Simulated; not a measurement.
# What moves the pressure of BeNi?

```xyz
2
Lattice="2.5870 0.0000 0.0000 0.0000 2.5870 0.0000 0.0000 0.0000 2.5870" Properties=species:S:1:pos:R:3 pbc="T T T"
Be    0.0000    0.0000    0.0000
Ni    1.2935    1.2935    1.2935
```

Atoms are numbered in the order listed.

The cell is the one relaxed in the Materials Project (mp-1033), not relaxed further here; entries there can be hypothetical.

Spin polarisation is left out, and whether a magnetic state lies lower isn't shown here.

Computed with DFT, PBEsol, all-electron LAPW, scalar-relativistic.

Settings: a Γ-centred 14×14×14 k mesh, Fermi–Dirac smearing of 0.03 eV, basis error target 0.5 meV/atom, no spin polarisation.

In this reference run the pressure is -1.0 GPa (positive in compression). Each change below is made alone, on the same k mesh, with fractional coordinates held unless an atom is moved; x, y and z are the Cartesian axes.

Problem. Order the changes by the shift of the pressure, most negative first.
A. no relativity
B. functional lda
C. volume scaled by 0.975
D. functional r2scan
E. spin-orbit coupling on
F. volume scaled by 1.025

Solution. B (-6.7 GPa), F (-4.5 GPa), E (0.0 GPa), D (+1.3 GPa), A (+2.9 GPa), C (+5.2 GPa).

Time and hardware: 7 timed runs behind this (inputs of 2 atoms) took 9.7 to 72 s of wall time each (median 13 s), on one thread of Arm Neoverse V2 (where recorded). Launch command: `dft run input.yaml --threads 1 --pin off --max-ram 2048MiB --backend cpu --events-out ev --progress --plain --runs-dir out`. Some hosts were shared, and the program was a development build.
